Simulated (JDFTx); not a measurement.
# MnSe (Fm-3m) in JDFTx: reference runs

Reference runs on MnSe: the cell as given.

All numbers are computed with JDFTx 1.7.0 (patched build); they aren't measurements. Logs are shortened: lines on timing, memory, paths and dates and some standing lists are left out, and cuts for length are marked. The log counts tension as positive stress, the text compression.

**1. Starting point**

It takes space group Fm-3m (No. 225, cubic). The conventional cell has a = 5.469 Å, b = 5.469 Å, c = 5.469 Å, α = 90.00°, β = 90.00°, γ = 90.00°. Se (site symmetry m-3m) is surrounded by 6 Mn at 2.73 Å. Mn (site symmetry m-3m) is surrounded by 6 Se at 2.73 Å.

The cell is a database's computed one.

**2. Single point, PBE, collinear spin, ferromagnetic start**

The input, MnSe.in:

```
lattice \
    0.0000000000     5.1670623618     5.1670623618 \
    5.1670623618     0.0000000000     5.1670623618 \
    5.1670623618     5.1670623618     0.0000000000
coords-type Lattice
ion Se     0.5000000000     0.5000000000     0.5000000000 1
ion Mn     0.0000000000     0.0000000000     0.0000000000 1

ion-species pseudo/Se.upf
ion-species pseudo/Mn.upf
elec-cutoff 48 384
elec-ex-corr gga-PBE
kpoint-folding 8 8 8
elec-smearing Fermi 0.0018374661
elec-n-bands 25
spintype z-spin
initial-magnetic-moments Mn 4
elec-initial-magnetization 4 no
electronic-SCF nIterations 100 energyDiffThreshold 1e-09
electronic-minimize nIterations 30 energyDiffThreshold 1e-7
converge-empty-states yes
forces-output-coords Cartesian

dump-name run.$VAR
dump End Ecomponents EigStats BandEigs Kpoints Forces Stress ElecDensity Dtot
```

Potentials or basis: PseudoDojo-SR-PBE-0.5-standard.

Launch:

```console
> jdftx -c 1 -i MnSe.in -o MnSe.out
```

The log of the run:

```text
*************** JDFTx 1.7.0 (patched build) ***************

Input parsed successfully to the following command list (including defaults):
[... the input with its defaults ...]

---------- Setting up symmetries ----------

Found 48 point-group symmetries of the bravais lattice
Found 48 space-group symmetries with basis
Applied RMS atom displacement 0 bohrs to make symmetries exact.

---------- Initializing the Grid ----------
R =
[            0      5.16706      5.16706  ]
[      5.16706            0      5.16706  ]
[      5.16706      5.16706            0  ]
unit cell volume = 275.906
G =
[  -0.608004   0.608004   0.608004  ]
[   0.608004  -0.608004   0.608004  ]
[   0.608004   0.608004  -0.608004  ]
Minimum fftbox size, Smin = [  68  68  68  ]
Chosen fftbox size, S = [  70  70  70  ]

---------- Initializing tighter grid for wavefunction operations ----------
R =
[            0      5.16706      5.16706  ]
[      5.16706            0      5.16706  ]
[      5.16706      5.16706            0  ]
unit cell volume = 275.906
G =
[  -0.608004   0.608004   0.608004  ]
[   0.608004  -0.608004   0.608004  ]
[   0.608004   0.608004  -0.608004  ]
Minimum fftbox size, Smin = [  48  48  48  ]
Chosen fftbox size, S = [  48  48  48  ]

---------- Exchange Correlation functional ----------
Initalized PBE GGA exchange.
Initalized PBE GGA correlation.

---------- Setting up pseudopotentials ----------
Width of ionic core gaussian charges (only for fluid interactions / plotting) set to 0

Reading pseudopotential file 'pseudo/Se.upf':
  'Se' pseudopotential, 'PBE' functional
  Generated using ONCVPSP code by D. R. Hamann
  16 valence electrons, 3 orbitals, 6 projectors, 1001 radial grid points, with lMax = 2
    3D    l: 2   occupation: 10.0   eigenvalue: -1.952304
    4S    l: 0   occupation:  2.0   eigenvalue: -0.635300
    4P    l: 1   occupation:  4.0   eigenvalue: -0.239292
  Core radius for overlap checks: 1.83 bohrs.

Reading pseudopotential file 'pseudo/Mn.upf':
  'Mn' pseudopotential, 'PBE' functional
  Generated using ONCVPSP code by D. R. Hamann
  15 valence electrons, 4 orbitals, 6 projectors, 1001 radial grid points, with lMax = 2
    3S    l: 0   occupation:  2.0   eigenvalue: -3.156011
    3P    l: 1   occupation:  6.0   eigenvalue: -2.006265
    3D    l: 2   occupation:  5.0   eigenvalue: -0.248833
    4S    l: 0   occupation:  2.0   eigenvalue: -0.187687
  Core radius for overlap checks: 1.55 bohrs.

Initialized 2 species with 2 total atoms.

Folded 1 k-points by 8x8x8 to 512 k-points.

---------- Setting up k-points, bands, fillings ----------
Reduced to 29 k-points under symmetry.
Computing the number of bands and number of electrons
Calculating initial fillings.
nElectrons:  31.000000   nBands: 25   nStates: 58

----- Setting up reduced wavefunction bases (one per k-point) -----
average nbasis = 4383.525 , ideal nbasis = 4382.450

---------- Setting up ewald sum ----------
Optimum gaussian width for ewald sums = 2.346790 bohr.
Real space sum over 1331 unit cells with max indices [  5  5  5  ]
Reciprocal space sum over 2197 terms with max indices [  6  6  6  ]

---------- Allocating electronic variables ----------
Initializing wave functions:  linear combination of atomic orbitals
Note: number of bands (25) exceeds available atomic orbitals (19)
Se pseudo-atom occupations:   s ( 2 )  p ( 4 )  d ( 10 )
Mn (M=4) pseudo-atom majority spin occupations:   s ( 1 0.5 )  p ( 3 )  d ( 5 )
Mn (M=4) pseudo-atom minority spin occupations:   s ( 1 0 )  p ( 3 )  d ( 1.5 )
	FillingsUpdate:  mu: +1.146233909  nElectrons: 31.000000  magneticMoment: [ Abs: 0.16199  Tot: +0.16044 ]
LCAOMinimize: Iter:   0  F: -206.9084045810631665  |grad|_K:  1.551e-02  alpha:  1.000e+00
	FillingsUpdate:  mu: +1.100206711  nElectrons: 31.000000  magneticMoment: [ Abs: 0.33446  Tot: +0.33380 ]
LCAOMinimize: Iter:   1  F: -207.9417171046048054  |grad|_K:  1.453e-02  alpha:  1.116e-01  linmin: -3.855e-02  cgtest:  8.975e-01
LCAOMinimize: 	Predicted alpha/alphaT>3.000000, increasing alphaT to 3.348311e-01.
[... 30 lines of inner loops ...]
LCAOMinimize: Encountered beta<0, resetting CG.
	FillingsUpdate:  mu: +0.433700546  nElectrons: 31.000000  magneticMoment: [ Abs: 4.77756  Tot: +4.77756 ]
LCAOMinimize: Iter:  13  F: -215.2556814733582087  |grad|_K:  4.885e-07  alpha:  5.056e-01  linmin:  8.494e-06  cgtest: -3.533e-04
LCAOMinimize: Converged (|Delta F|<1.000000e-06 for 2 iters).

-------- Electronic minimization -----------
Will mix electronic density at each iteration.
	FillingsUpdate:  mu: +0.433700546  nElectrons: 31.000000  magneticMoment: [ Abs: 4.77756  Tot: +4.77756 ]
	FillingsUpdate:  mu: +0.425629114  nElectrons: 31.000000  magneticMoment: [ Abs: 4.77756  Tot: +4.77756 ]
SCF: Cycle:  0   F: -215.293580386324948   dF: -3.790e-02   |Residual|: 7.468e-02   |deigs|: 1.582e-01
	FillingsUpdate:  mu: +0.418067945  nElectrons: 31.000000  magneticMoment: [ Abs: 4.70281  Tot: +4.70242 ]
SCF: Cycle:  1   F: -215.297222564139332   dF: -3.642e-03   |Residual|: 2.738e-02   |deigs|: 1.504e-02
	FillingsUpdate:  mu: +0.416440721  nElectrons: 31.000000  magneticMoment: [ Abs: 4.71592  Tot: +4.71576 ]
SCF: Cycle:  2   F: -215.297746075116294   dF: -5.235e-04   |Residual|: 9.005e-03   |deigs|: 4.695e-03
	FillingsUpdate:  mu: +0.416224432  nElectrons: 31.000000  magneticMoment: [ Abs: 4.74830  Tot: +4.74820 ]
SCF: Cycle:  3   F: -215.297775938942607   dF: -2.986e-05   |Residual|: 3.778e-03   |deigs|: 1.145e-03
	FillingsUpdate:  mu: +0.416187936  nElectrons: 31.000000  magneticMoment: [ Abs: 4.76158  Tot: +4.76145 ]
SCF: Cycle:  4   F: -215.297777952037563   dF: -2.013e-06   |Residual|: 1.634e-03   |deigs|: 2.174e-04
	FillingsUpdate:  mu: +0.416287451  nElectrons: 31.000000  magneticMoment: [ Abs: 4.76009  Tot: +4.75998 ]
SCF: Cycle:  5   F: -215.297778505628827   dF: -5.536e-07   |Residual|: 6.389e-04   |deigs|: 1.036e-04
	FillingsUpdate:  mu: +0.416342171  nElectrons: 31.000000  magneticMoment: [ Abs: 4.75934  Tot: +4.75922 ]
SCF: Cycle:  6   F: -215.297778647455118   dF: -1.418e-07   |Residual|: 1.871e-04   |deigs|: 6.470e-05
	FillingsUpdate:  mu: +0.416342554  nElectrons: 31.000000  magneticMoment: [ Abs: 4.75939  Tot: +4.75927 ]
SCF: Cycle:  7   F: -215.297778684809771   dF: -3.735e-08   |Residual|: 8.854e-05   |deigs|: 3.353e-05
	FillingsUpdate:  mu: +0.416357285  nElectrons: 31.000000  magneticMoment: [ Abs: 4.75938  Tot: +4.75926 ]
SCF: Cycle:  8   F: -215.297778697184526   dF: -1.237e-08   |Residual|: 2.732e-05   |deigs|: 2.725e-05
	FillingsUpdate:  mu: +0.416360565  nElectrons: 31.000000  magneticMoment: [ Abs: 4.75940  Tot: +4.75928 ]
SCF: Cycle:  9   F: -215.297778700727775   dF: -3.543e-09   |Residual|: 1.348e-05   |deigs|: 1.930e-05
	FillingsUpdate:  mu: +0.416361681  nElectrons: 31.000000  magneticMoment: [ Abs: 4.75940  Tot: +4.75928 ]
SCF: Cycle: 10   F: -215.297778701923534   dF: -1.196e-09   |Residual|: 7.972e-06   |deigs|: 3.798e-05
	FillingsUpdate:  mu: +0.416362602  nElectrons: 31.000000  magneticMoment: [ Abs: 4.75940  Tot: +4.75928 ]
SCF: Cycle: 11   F: -215.297778702322887   dF: -3.994e-10   |Residual|: 2.061e-06   |deigs|: 2.038e-05
	FillingsUpdate:  mu: +0.416362444  nElectrons: 31.000000  magneticMoment: [ Abs: 4.75940  Tot: +4.75928 ]
SCF: Cycle: 12   F: -215.297778702462608   dF: -1.397e-10   |Residual|: 1.954e-06   |deigs|: 1.135e-05
SCF: Converged (|Delta E|<1.000000e-09 for 2 iters).

Setting wave functions to eigenvectors of Hamiltonian
Converging empty states (this may take a while): |deigs|: 1.155e-04

# Stress tensor in Cartesian coordinates [Eh/a0^3]:
[  6.27911e-05            0            0  ]
[            0  6.27911e-05            0  ]
[            0            0  6.27911e-05  ]

# Ionic positions in lattice coordinates:
ion Se   0.500000000000000   0.500000000000000   0.500000000000000 1
ion Mn   0.000000000000000   0.000000000000000   0.000000000000000 1

# Forces in Cartesian coordinates:
force Se   0.000000000000000  -0.000000000000000  -0.000000000000000 1
force Mn   0.000000000000000  -0.000000000000000   0.000000000000000 1

# Energy components:
   Eewald =     -132.0087823279646386
       EH =       65.1264172906410153
     Eloc =     -187.2420185023826491
      Enl =      -60.5828979807469850
      Exc =      -42.5926303904697434
 Exc_core =       14.8859325988114684
       KE =      127.1164521246256669
-------------------------------------
     Etot =     -215.2975271874859118
       TS =        0.0002515149766924
-------------------------------------
        F =     -215.2977787024626082

IonicMinimize: Iter:   0  F: -215.297778702462608  |grad|_K:  2.852e-41
IonicMinimize: Converged (|grad|_K<1.000000e-04).

#--- Lowdin population analysis ---
# oxidation-state Se -0.851
# magnetic-moments Se +0.183
# oxidation-state Mn +0.997
# magnetic-moments Mn +4.540

Dumping 'run.eigStats' ...
	eMin: -2.597656 at state 0 ( [ +0.000000 +0.000000 +0.000000 ] spin 1 )
	HOMO: +0.415626 at state 3 ( [ +0.000000 +0.000000 +0.375000 ] spin 1 )
	mu  : +0.416363
	LUMO: +0.416722 at state 16 ( [ +0.000000 +0.250000 -0.250000 ] spin 1 )
	eMax: +1.029401 at state 48 ( [ +0.000000 +0.375000 -0.375000 ] spin -1 )
	HOMO-LUMO gap: +0.001096
	Optical gap  : +0.026052 at state 41 ( [ +0.000000 +0.250000 +0.250000 ] spin -1 )
Done!
```

It took 8.3 min on 1 thread of Arm Neoverse V1, shared host; peak memory 0.35 GiB.

Results:

| Item | Value |
| --- | --- |
| Free energy | -5858.5510 eV |
| Pressure | -1.8 GPa |
| Band gap on the k mesh | none (metal or under the smearing width) |
| Net moment | 4.76 μB per cell |
| Absolute moment | 4.76 μB per cell |
| Site moments | Se +0.18; Mn +4.54 μB |
| Loewdin charges | Se -0.85; Mn +1.00 e |

Levels at points of the mesh, in eV from the Fermi level:
Spin up:
```csv
k point,band 16,band 17,band 18,band 19
"(0.00, 0.00, 0.00)",-1.52,-1.52,-1.52,0.89
"(0.00, 0.00, 0.50)",-2.92,0.22,0.22,2.42
"(0.00, 0.50, 0.50)",-3.15,-3.15,-2.76,0.17
```
Spin down:
```
           k point  band 10  band 11  band 12  band 13  band 14  band 15  band 16  band 17
(0.00, 0.00, 0.00)   -14.28    -1.36    -1.36    -1.36     0.32     0.32     0.32     0.35
(0.00, 0.00, 0.50)   -13.22    -6.12    -3.02    -3.02     1.11     1.11     1.25     2.94
(0.00, 0.50, 0.50)   -13.05    -5.32    -2.97    -2.97    -0.64     0.71     1.28     1.33
```

Caveat: the atomic charges don't sum to the cell's charge; a cell with one magnetic atom can't hold antiferromagnetic order, which such compounds often take; semilocal functionals often make such compounds metallic where correlation or magnetic order opens a gap, which also shifts bond lengths. With open d or f shells a metallic result of PBE can be an artefact of self-interaction; +U or a hybrid may open a gap.
